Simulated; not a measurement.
# TiPt: pressure up to the limit of the methods

How does TiPt answer strong compression? The runs shown use PAW. Its runs: atoms relaxed at the given volume (PAW); volume scaled by 1 (PAW); atoms relaxed at 0.75 of the volume (PAW); volume scaled by 0.75 (PAW); atoms relaxed at 0.7 of the volume (PAW); volume scaled by 0.7 (PAW); atoms relaxed at 0.5 of the volume (PAW); volume scaled by 0.5 (PAW).

Computed with an electronic-structure code (DFT, PBE, PAW with the program's default frozen-core files, scalar-relativistic, unless a step's input says otherwise).

1 further run of the same task is left out (for a known fault of the program).

### 1 The starting structure

It takes space group Pm-3m (No. 221, cubic). Conventional cell: a = 3.179 Å, b = 3.179 Å, c = 3.179 Å, α = 90.00°, β = 90.00°, γ = 90.00°. Around Ti (site symmetry m-3m) lie 8 Pt at 2.75 Å. Pt (site symmetry m-3m) has 8 Ti at 2.75 Å as nearest neighbours.

As a file:

```cif
data_structure
_symmetry_space_group_name_H-M 'Pm-3m'
_symmetry_Int_Tables_number 221
_cell_length_a 3.1793
_cell_length_b 3.1793
_cell_length_c 3.1793
_cell_angle_alpha 90.000
_cell_angle_beta 90.000
_cell_angle_gamma 90.000
_cell_volume 32.14
loop_
_atom_site_label
_atom_site_type_symbol
_atom_site_symmetry_multiplicity
_atom_site_Wyckoff_symbol
_atom_site_fract_x
_atom_site_fract_y
_atom_site_fract_z
_atom_site_occupancy
Ti1 Ti 1 b 0.50000 0.50000 0.50000 1
Pt1 Pt 1 a 0.00000 0.00000 0.00000 1
```

The file gives the conventional cell by its symmetry; the runs use the cell typed in the input.

Whether this phase is the stable one at these pressures isn't tested.

Atoms are numbered in the order of the input: Ti1, Pt2.

### 2 Atoms relaxed at the given volume, PAW

input.yaml reads:

```yaml
crystal:
  lattice:
    - [3.179305, 0.0, 0.0]
    - [0.0, 3.179305, 0.0]
    - [0.0, 0.0, 3.179305]
  atoms:
    - { symbol: Ti, position: [0.5, 0.5, 0.5] }
    - { symbol: Pt, position: [0.0, 0.0, 0.0] }
kpoints:
  mp_grid: { grid: [11, 11, 11] }
scf:
  occupations: { method: fermi_dirac, width: 0.05 }
hamiltonian:
  xc: pbe
  pseudopotentials: { kind: paw }
output:
  forces: true
  stress: true
relax:
  f_tol: 0.01
  max_steps: 30
```

Command:

```console
$ dft run input.yaml --threads 1 --pin off --max-ram 2048MiB --backend cpu --events-out ev --progress --plain --runs-dir out
```

The log of the run, cut to the lines that bear on the results:

```text
Warning: output.stress: scf.convergence.dr2_threshold = 1e-7 eV (the SCF's general default) is looser than the 2e-10 eV advised for a printed stress (1e-10 eV for each atom of the cell: 2). What an SCF threshold leaves in a stress goes as its square root, and in the free energy as the [...]
Pseudopotentials: kind: paw
Pseudopotential: Ti, paw, valence charge 12, recommended cutoff 420 eV (normal)
Pseudopotential: Pt, paw, valence charge 18, recommended cutoff 420 eV (normal)
Functional definition: PBE
[...]
Crystal: 2 atoms, lattice volume = 32.136 Å³
Basis set: ecut = 420 eV, 619 PW (Γ), exchange–correlation on 48×48×48 points (8 copies of the dense FFT grid, shifted against one another)
Bands: 19, of which v1, the nominal top of the filled ones, is band 15 counted from 1 (14 counted from 0)
Symmetry: 48 space group operations
Space group: Pm-3m (ITA 221), of the structure as read, at distance tolerance 3.2e-5 Å
k-points: 56 of 1331
[...]
SCF iter   1: F=—  HF=-15024.256556 eV  |F-HF|=—  |Δ(HF+E_count)|=         —  Δρ=3.88e-3  dr2=3.37e-3  ethr=1.77e-3  ⟨swp⟩=4.1  Hψ=4150  notcnv=0
[...]
SCF iter   6: F=-15024.256935 eV  HF=-15024.256935 eV  |F-HF|=1.13e-10  |Δ(HF+E_count)|=   3.83e-9  Δρ=9.83e-7  dr2=1.63e-10  ethr=8.54e-11  ⟨swp⟩=2.0  Hψ=3368  notcnv=0
[...]
relax step   1: F+E_penalty+E_count = -15024.25693501 eV  Δ(F+E_penalty+E_count) = +0.000e0 eV  max|allowed force component| = 8.677e-30 eV/Å  Δτ_max = 0.0000 Å  (6 SCF iters, accepted)
SCF converged after 6 iterations
Free energy (F): -15024.256935 eV
[...]
E sigma→0 (E₀):  -15024.243698 eV
Entropy (-TS):   -0.026473 eV (-13.237 meV/atom)
Fermi energy:    18.641306 eV
[...]
--- Forces (eV/Å), atoms counted from 1 ---
  atom   1  Ti     0.00000000    -0.00000000     0.00000000
  atom   2  Pt    -0.00000000     0.00000000     0.00000000
[...]
--- Stress (GPa, compression-positive) ---
       -0.011680       0.000000       0.000000
       -0.000000      -0.011680       0.000000
        0.000000       0.000000      -0.011680
  P = ⅓ Tr σ = -0.0117 GPa (-0.117 kbar)
--- Relaxed structure (1 steps of the walk, 1 accepted, 0 SCFs on fresh bases) ---
  F+E_penalty+E_count = -15024.25693501 eV   max|allowed force component| = 8.677e-30 eV/Å
  atoms:
    - { symbol: Ti, position: [0.49999999999999994, 0.49999999999999994, 0.49999999999999994] }
    - { symbol: Pt, position: [0.0, 0.0, 0.0] }
```

It took 0.96 s on 1 thread of AMD EPYC 9R45 (Zen 5), shared host; peak memory 0.39 GiB.

Symmetry fixes every atom, so the forces vanish and nothing can move.

### 3 Volume scaled by 1, PAW

Edit input.yaml of step 2 so:

```diff
@@ -10,2 +10,13 @@
   mp_grid: { grid: [11, 11, 11] }
+  band_path:
+    path:
+      - [0.0, 0.0, 0.0]
+      - [0.0, 0.5, 0.0]
+      - [0.5, 0.5, 0.0]
+      - [0.0, 0.0, 0.0]
+      - [0.5, 0.5, 0.5]
+      - [0.0, 0.5, 0.0]
+      - [0.5, 0.5, 0.5]
+      - [0.5, 0.5, 0.0]
+    npoints: 6
 scf:
@@ -18,4 +29,3 @@
   stress: true
-relax:
-  f_tol: 0.01
-  max_steps: 30
+  eigenvalues: true
+  populations: true
```

Command:

```console
$ dft run input.yaml --threads 1 --pin off --max-ram 2048MiB --backend cpu --events-out ev --progress --plain --runs-dir out
```

The log of the run, cut to the lines that bear on the results:

```text
[...]
Pseudopotentials: kind: paw
Pseudopotential: Ti, paw, valence charge 12, recommended cutoff 420 eV (normal)
Pseudopotential: Pt, paw, valence charge 18, recommended cutoff 420 eV (normal)
Functional definition: PBE
[...]
Crystal: 2 atoms, lattice volume = 32.136 Å³
Basis set: ecut = 420 eV, 619 PW (Γ), exchange–correlation on 48×48×48 points (8 copies of the dense FFT grid, shifted against one another)
Bands: 19, of which v1, the nominal top of the filled ones, is band 15 counted from 1 (14 counted from 0)
Symmetry: 48 space group operations
Space group: Pm-3m (ITA 221), of the structure as read, at distance tolerance 3.2e-5 Å
k-points: 56 of 1331
[...]
SCF iter   1: F=—  HF=-15024.256556 eV  |F-HF|=—  |Δ(HF+E_count)|=         —  Δρ=3.88e-3  dr2=3.37e-3  ethr=1.77e-3  ⟨swp⟩=4.1  Hψ=4150  notcnv=0
[...]
NSCF: frozen V_eff on 43 k-points
SCF converged after 6 iterations
Free energy (F): -15024.256935 eV
[...]
E sigma→0 (E₀):  -15024.243698 eV
Entropy (-TS):   -0.026473 eV (-13.237 meV/atom)
Fermi energy:    18.641306 eV
[...]
--- Forces (eV/Å), atoms counted from 1 ---
  atom   1  Ti     0.00000000     0.00000000    -0.00000000
  atom   2  Pt    -0.00000000    -0.00000000    -0.00000000
[...]
--- Stress (GPa, compression-positive) ---
       -0.011679      -0.000000       0.000000
       -0.000000      -0.011679       0.000000
        0.000000       0.000000      -0.011679
  P = ⅓ Tr σ = -0.0117 GPa (-0.117 kbar)
--- Band table (eV; the first three rows and the last of 56) ---
  k-point 0: bands = ["-80.1863", "-38.9655", "-34.3814", "-34.3814", "-34.3814", "-15.1270", "-15.1270", "-15.1270", "9.9494", "12.9859", "12.9859", "15.6305", "15.6305", "15.6305", "19.2721", "19.2721", "20.8619", "20.8619", "20.8619"]
[...]
--- Löwdin populations: 2 sites ---
  site symbol       q [e]
     0     Ti     11.7090
     1     Pt     17.9791
  spilling = 0.010396 (of n_electrons = 30.000000)
```

Wall time 1.3 s (1 thread of AMD EPYC 9R45 (Zen 5), shared host); peak memory 0.39 GiB.

Read from it: pressure -0.01 GPa; no gap.

Levels at the path's labelled points, in eV from the Fermi level:

```tsv
point	band 12	band 13	band 14	band 15	band 16	band 17	band 18
Γ	-3.01	-3.01	-3.01	0.63	0.63	2.22	2.22
X	-3.42	-3.42	-2.46	-1.03	-0.73	0.16	0.16
M	-4.21	-1.51	-0.88	0.03	0.03	1.03	2.15
Γ	-3.01	-3.01	-3.01	0.63	0.63	2.22	2.22
R	-1.97	-1.97	-1.97	-1.45	-1.45	2.21	2.21
X	-3.42	-3.42	-2.46	-1.03	-0.73	0.16	0.16
R	-1.97	-1.97	-1.97	-1.45	-1.45	2.21	2.21
M	-4.21	-1.51	-0.88	0.03	0.03	1.03	2.15
```

### 4 Atoms relaxed at 0.75 of the volume, PAW

input.yaml reads:

```yaml
crystal:
  lattice:
    - [2.8885902932, 0.0, 0.0]
    - [0.0, 2.8885902932, 0.0]
    - [0.0, 0.0, 2.8885902932]
  atoms:
    - { symbol: Ti, position: [0.5, 0.5, 0.5] }
    - { symbol: Pt, position: [0.0, 0.0, 0.0] }
kpoints:
  mp_grid: { grid: [11, 11, 11] }
scf:
  occupations: { method: fermi_dirac, width: 0.05 }
hamiltonian:
  xc: pbe
  pseudopotentials: { kind: paw }
output:
  forces: true
  stress: true
relax:
  f_tol: 0.01
  max_steps: 30
```

Command:

```console
$ dft run input.yaml --threads 1 --pin off --max-ram 2048MiB --backend cpu --events-out ev --progress --plain --runs-dir out
```

The log of the run, cut to the lines that bear on the results:

```text
Warning: output.stress: scf.convergence.dr2_threshold = 1e-7 eV (the SCF's general default) is looser than the 2e-10 eV advised for a printed stress (1e-10 eV for each atom of the cell: 2). What an SCF threshold leaves in a stress goes as its square root, and in the free energy as the [...]
Pseudopotentials: kind: paw
Pseudopotential: Ti, paw, valence charge 12, recommended cutoff 420 eV (normal)
Pseudopotential: Pt, paw, valence charge 18, recommended cutoff 420 eV (normal)
Functional definition: PBE
[...]
Crystal: 2 atoms, lattice volume = 24.102 Å³
Basis set: ecut = 420 eV, 461 PW (Γ), exchange–correlation on 40×40×40 points (8 copies of the dense FFT grid, shifted against one another)
Bands: 19, of which v1, the nominal top of the filled ones, is band 15 counted from 1 (14 counted from 0)
Symmetry: 48 space group operations
Space group: Pm-3m (ITA 221), of the structure as read, at distance tolerance 2.9e-5 Å
k-points: 56 of 1331
[...]
SCF iter   6: F=-15022.323260 eV  HF=-15022.323260 eV  |F-HF|=2.18e-11  |Δ(HF+E_count)|=   1.17e-9  Δρ=9.77e-7  dr2=1.09e-10  ethr=7.87e-11  ⟨swp⟩=1.9  Hψ=3299  notcnv=0
[...]
relax step   1: F+E_penalty+E_count = -15022.32325972 eV  Δ(F+E_penalty+E_count) = +0.000e0 eV  max|allowed force component| = 2.038e-30 eV/Å  Δτ_max = 0.0000 Å  (6 SCF iters, accepted)
SCF converged after 6 iterations
Free energy (F): -15022.323260 eV
[...]
E sigma→0 (E₀):  -15022.312180 eV
Entropy (-TS):   -0.022160 eV (-11.080 meV/atom)
Fermi energy:    26.298765 eV
[...]
--- Forces (eV/Å), atoms counted from 1 ---
  atom   1  Ti     0.00000000     0.00000000     0.00000000
  atom   2  Pt    -0.00000000     0.00000000     0.00000000
[...]
--- Stress (GPa, compression-positive) ---
       99.731288      -0.000000       0.000000
        0.000000      99.731288       0.000000
        0.000000       0.000000      99.731288
  P = ⅓ Tr σ = 99.7313 GPa (997.313 kbar)
--- Relaxed structure (1 steps of the walk, 1 accepted, 0 SCFs on fresh bases) ---
  F+E_penalty+E_count = -15022.32325972 eV   max|allowed force component| = 2.038e-30 eV/Å
  atoms:
    - { symbol: Ti, position: [0.5, 0.5, 0.5] }
    - { symbol: Pt, position: [0.0, 0.0, 0.0] }
```

It took 0.81 s on 1 thread of AMD EPYC 9R45 (Zen 5), shared host; peak memory 0.37 GiB.

Symmetry fixes every atom, so the forces vanish and nothing can move.

### 5 Volume scaled by 0.75, PAW

Edit input.yaml of step 4 so:

```diff
@@ -10,2 +10,13 @@
   mp_grid: { grid: [11, 11, 11] }
+  band_path:
+    path:
+      - [0.0, 0.0, 0.0]
+      - [0.0, 0.5, 0.0]
+      - [0.5, 0.5, 0.0]
+      - [0.0, 0.0, 0.0]
+      - [0.5, 0.5, 0.5]
+      - [0.0, 0.5, 0.0]
+      - [0.5, 0.5, 0.5]
+      - [0.5, 0.5, 0.0]
+    npoints: 6
 scf:
@@ -18,4 +29,3 @@
   stress: true
-relax:
-  f_tol: 0.01
-  max_steps: 30
+  eigenvalues: true
+  populations: true
```

Command:

```console
$ dft run input.yaml --threads 1 --pin off --max-ram 2048MiB --backend cpu --events-out ev --progress --plain --runs-dir out
```

The log of the run, cut to the lines that bear on the results:

```text
[...]
Pseudopotentials: kind: paw
Pseudopotential: Ti, paw, valence charge 12, recommended cutoff 420 eV (normal)
Pseudopotential: Pt, paw, valence charge 18, recommended cutoff 420 eV (normal)
Functional definition: PBE
[...]
Crystal: 2 atoms, lattice volume = 24.102 Å³
Basis set: ecut = 420 eV, 461 PW (Γ), exchange–correlation on 40×40×40 points (8 copies of the dense FFT grid, shifted against one another)
Bands: 19, of which v1, the nominal top of the filled ones, is band 15 counted from 1 (14 counted from 0)
Symmetry: 48 space group operations
Space group: Pm-3m (ITA 221), of the structure as read, at distance tolerance 2.9e-5 Å
k-points: 56 of 1331
[...]
SCF iter   1: F=—  HF=-15022.324852 eV  |F-HF|=—  |Δ(HF+E_count)|=         —  Δρ=5.49e-3  dr2=5.75e-3  ethr=1.77e-3  ⟨swp⟩=4.5  Hψ=4213  notcnv=0
[...]
NSCF: frozen V_eff on 43 k-points
SCF converged after 6 iterations
Free energy (F): -15022.323260 eV
[...]
E sigma→0 (E₀):  -15022.312180 eV
Entropy (-TS):   -0.022160 eV (-11.080 meV/atom)
Fermi energy:    26.298765 eV
[...]
--- Forces (eV/Å), atoms counted from 1 ---
  atom   1  Ti     0.00000000    -0.00000000     0.00000000
  atom   2  Pt    -0.00000000     0.00000000     0.00000000
[...]
--- Stress (GPa, compression-positive) ---
       99.731288       0.000000       0.000000
        0.000000      99.731288       0.000000
        0.000000       0.000000      99.731288
  P = ⅓ Tr σ = 99.7313 GPa (997.313 kbar)
--- Band table (eV; the first three rows and the last of 56) ---
  k-point 0: bands = ["-73.6277", "-30.8580", "-27.8721", "-27.8721", "-27.8721", "-7.0014", "-7.0014", "-7.0014", "15.6244", "17.9046", "17.9046", "22.0893", "22.0893", "22.0893", "27.1075", "27.1075", "29.5969", "29.5969", "29.5969"]
[...]
--- Löwdin populations: 2 sites ---
  site symbol       q [e]
     0     Ti     11.9599
     1     Pt     17.7758
  spilling = 0.008811 (of n_electrons = 30.000000)
```

It took 1.1 s on 1 thread of AMD EPYC 9R45 (Zen 5), shared host; peak memory 0.37 GiB.

Result: pressure 99.73 GPa; no gap.

### 6 Atoms relaxed at 0.7 of the volume, PAW

input.yaml reads:

```yaml
crystal:
  lattice:
    - [2.8229176323, 0.0, 0.0]
    - [0.0, 2.8229176323, 0.0]
    - [0.0, 0.0, 2.8229176323]
  atoms:
    - { symbol: Ti, position: [0.5, 0.5, 0.5] }
    - { symbol: Pt, position: [0.0, 0.0, 0.0] }
kpoints:
  mp_grid: { grid: [11, 11, 11] }
scf:
  occupations: { method: fermi_dirac, width: 0.05 }
hamiltonian:
  xc: pbe
  pseudopotentials: { kind: paw }
output:
  forces: true
  stress: true
relax:
  f_tol: 0.01
  max_steps: 30
```

Command:

```console
$ dft run input.yaml --threads 1 --pin off --max-ram 2048MiB --backend cpu --events-out ev --progress --plain --runs-dir out
```

The log of the run, cut to the lines that bear on the results:

```text
Warning: output.stress: scf.convergence.dr2_threshold = 1e-7 eV (the SCF's general default) is looser than the 2e-10 eV advised for a printed stress (1e-10 eV for each atom of the cell: 2). What an SCF threshold leaves in a stress goes as its square root, and in the free energy as the [...]
Pseudopotentials: kind: paw
Pseudopotential: Ti, paw, valence charge 12, recommended cutoff 420 eV (normal)
Pseudopotential: Pt, paw, valence charge 18, recommended cutoff 420 eV (normal)
Functional definition: PBE
[...]
Crystal: 2 atoms, lattice volume = 22.495 Å³
Basis set: ecut = 420 eV, 461 PW (Γ), exchange–correlation on 40×40×40 points (8 copies of the dense FFT grid, shifted against one another)
Bands: 19, of which v1, the nominal top of the filled ones, is band 15 counted from 1 (14 counted from 0)
Symmetry: 48 space group operations
Space group: Pm-3m (ITA 221), of the structure as read, at distance tolerance 2.8e-5 Å
k-points: 56 of 1331
[...]
relax step   1: F+E_penalty+E_count = -15021.11677568 eV  Δ(F+E_penalty+E_count) = +0.000e0 eV  max|allowed force component| = 1.304e-28 eV/Å  Δτ_max = 0.0000 Å  (6 SCF iters, accepted)
SCF converged after 6 iterations
Free energy (F): -15021.116776 eV
[...]
E sigma→0 (E₀):  -15021.105999 eV
Entropy (-TS):   -0.021554 eV (-10.777 meV/atom)
Fermi energy:    28.437040 eV
[...]
--- Forces (eV/Å), atoms counted from 1 ---
  atom   1  Ti     0.00000000    -0.00000000     0.00000000
  atom   2  Pt    -0.00000000     0.00000000     0.00000000
[...]
--- Stress (GPa, compression-positive) ---
      142.975512       0.000000       0.000000
        0.000000     142.975512       0.000000
        0.000000       0.000000     142.975512
  P = ⅓ Tr σ = 142.9755 GPa (1429.755 kbar)
--- Relaxed structure (1 steps of the walk, 1 accepted, 0 SCFs on fresh bases) ---
  F+E_penalty+E_count = -15021.11677568 eV   max|allowed force component| = 1.304e-28 eV/Å
  atoms:
    - { symbol: Ti, position: [0.49999999999999994, 0.49999999999999994, 0.49999999999999994] }
    - { symbol: Pt, position: [0.0, 0.0, 0.0] }
```

It took 0.79 s on 1 thread of AMD EPYC 9R45 (Zen 5), shared host; peak memory 0.37 GiB.

Symmetry fixes every atom, so the forces vanish and nothing can move.

### 7 Volume scaled by 0.7, PAW

Edit input.yaml of step 6 so:

```diff
@@ -10,2 +10,13 @@
   mp_grid: { grid: [11, 11, 11] }
+  band_path:
+    path:
+      - [0.0, 0.0, 0.0]
+      - [0.0, 0.5, 0.0]
+      - [0.5, 0.5, 0.0]
+      - [0.0, 0.0, 0.0]
+      - [0.5, 0.5, 0.5]
+      - [0.0, 0.5, 0.0]
+      - [0.5, 0.5, 0.5]
+      - [0.5, 0.5, 0.0]
+    npoints: 6
 scf:
@@ -18,4 +29,7 @@
   stress: true
-relax:
-  f_tol: 0.01
-  max_steps: 30
+  eigenvalues: true
+  populations: true
+  write_density: true
+  write_potential: true
+  elf: true
+  volumetric_format: npy
```

Command:

```console
$ dft run input.yaml --threads 1 --pin off --max-ram 2048MiB --backend cpu --events-out ev --progress --plain --runs-dir out
```

The log of the run, cut to the lines that bear on the results:

```text
[...]
Pseudopotentials: kind: paw
Pseudopotential: Ti, paw, valence charge 12, recommended cutoff 420 eV (normal)
Pseudopotential: Pt, paw, valence charge 18, recommended cutoff 420 eV (normal)
Functional definition: PBE
[...]
Crystal: 2 atoms, lattice volume = 22.495 Å³
Basis set: ecut = 420 eV, 461 PW (Γ), exchange–correlation on 40×40×40 points (8 copies of the dense FFT grid, shifted against one another)
Bands: 19, of which v1, the nominal top of the filled ones, is band 15 counted from 1 (14 counted from 0)
Symmetry: 48 space group operations
Space group: Pm-3m (ITA 221), of the structure as read, at distance tolerance 2.8e-5 Å
k-points: 56 of 1331
[...]
SCF iter   1: F=—  HF=-15021.120241 eV  |F-HF|=—  |Δ(HF+E_count)|=         —  Δρ=7.66e-3  dr2=1.10e-2  ethr=1.77e-3  ⟨swp⟩=4.7  Hψ=4275  notcnv=0
[...]
NSCF: frozen V_eff on 43 k-points
SCF converged after 6 iterations
Free energy (F): -15021.116776 eV
[...]
E sigma→0 (E₀):  -15021.105999 eV
Entropy (-TS):   -0.021554 eV (-10.777 meV/atom)
Fermi energy:    28.437040 eV
[...]
--- Forces (eV/Å), atoms counted from 1 ---
  atom   1  Ti     0.00000000     0.00000000     0.00000000
  atom   2  Pt    -0.00000000     0.00000000     0.00000000
[...]
--- Stress (GPa, compression-positive) ---
      142.975482       0.000000       0.000000
        0.000000     142.975482       0.000000
        0.000000       0.000000     142.975482
  P = ⅓ Tr σ = 142.9755 GPa (1429.755 kbar)
--- Band table (eV; the first three rows and the last of 56) ---
  k-point 0: bands = ["-71.7909", "-28.6294", "-26.0515", "-26.0515", "-26.0515", "-4.7503", "-4.7503", "-4.7503", "17.3268", "19.2480", "19.2480", "23.8965", "23.8965", "23.8965", "29.2860", "29.2860", "32.0518", "32.0518", "32.0518"]
[...]
--- Löwdin populations: 2 sites ---
  site symbol       q [e]
     0     Ti     12.0335
     1     Pt     17.7194
  spilling = 0.008237 (of n_electrons = 30.000000)
```

It took 1.2 s on 1 thread of AMD EPYC 9R45 (Zen 5), shared host; peak memory 0.38 GiB.

Read from it: pressure 142.98 GPa; no gap.

Density in a lattice plane of the grid's cell (edges 2.82 and 2.82 Å, at 0.000 of the third edge), which holds Pt.

Values in e/Å³, 12 rows by 12 columns:
```
10.89  9.57  6.40  2.96  0.99  0.53  0.43  0.53  0.99  2.96  6.40  9.57
 7.49  6.40  4.08  1.87  0.75  0.46  0.39  0.46  0.75  1.87  4.08  6.40
 3.53  2.96  1.87  0.98  0.54  0.39  0.35  0.39  0.54  0.98  1.87  2.96
 1.12  0.99  0.75  0.54  0.40  0.33  0.30  0.33  0.40  0.54  0.75  0.99
 0.56  0.53  0.46  0.39  0.33  0.29  0.28  0.29  0.33  0.39  0.46  0.53
 0.45  0.43  0.39  0.35  0.30  0.28  0.26  0.28  0.30  0.35  0.39  0.43
 0.56  0.53  0.46  0.39  0.33  0.29  0.28  0.29  0.33  0.39  0.46  0.53
 1.12  0.99  0.75  0.54  0.40  0.33  0.30  0.33  0.40  0.54  0.75  0.99
 3.53  2.96  1.87  0.98  0.54  0.39  0.35  0.39  0.54  0.98  1.87  2.96
 7.49  6.40  4.08  1.87  0.75  0.46  0.39  0.46  0.75  1.87  4.08  6.40
10.89  9.57  6.40  2.96  0.99  0.53  0.43  0.53  0.99  2.96  6.40  9.57
12.21 10.89  7.49  3.53  1.12  0.56  0.45  0.56  1.12  3.53  7.49 10.89
```
Columns run along the first of these edges and rows up along the second, over one cell in 12 and 12 even steps from the bottom left corner. Atoms in the plane (fractional): Pt at (0.00, 0.00).

ELF in the same plane.

Values, 12 rows by 12 columns:
```
0.69 0.68 0.63 0.49 0.33 0.30 0.32 0.30 0.33 0.49 0.63 0.68
0.65 0.63 0.55 0.42 0.33 0.33 0.35 0.33 0.33 0.42 0.55 0.63
0.52 0.49 0.42 0.36 0.35 0.36 0.36 0.36 0.35 0.36 0.42 0.49
0.34 0.33 0.33 0.35 0.37 0.35 0.32 0.35 0.37 0.35 0.33 0.33
0.29 0.30 0.33 0.36 0.35 0.29 0.26 0.29 0.35 0.36 0.33 0.30
0.31 0.32 0.35 0.36 0.32 0.26 0.22 0.26 0.32 0.36 0.35 0.32
0.29 0.30 0.33 0.36 0.35 0.29 0.26 0.29 0.35 0.36 0.33 0.30
0.34 0.33 0.33 0.35 0.37 0.35 0.32 0.35 0.37 0.35 0.33 0.33
0.52 0.49 0.42 0.36 0.35 0.36 0.36 0.36 0.35 0.36 0.42 0.49
0.65 0.63 0.55 0.42 0.33 0.33 0.35 0.33 0.33 0.42 0.55 0.63
0.69 0.68 0.63 0.49 0.33 0.30 0.32 0.30 0.33 0.49 0.63 0.68
0.68 0.69 0.65 0.52 0.34 0.29 0.31 0.29 0.34 0.52 0.65 0.69
```
Columns run along the first of these edges and rows up along the second, over one cell in 12 and 12 even steps from the bottom left corner. Atoms in the plane (fractional): Pt at (0.00, 0.00).

Both are smooth fields of the valence electrons: close to the nuclei they are not physical.

(Part 1 of 2 ends here.)
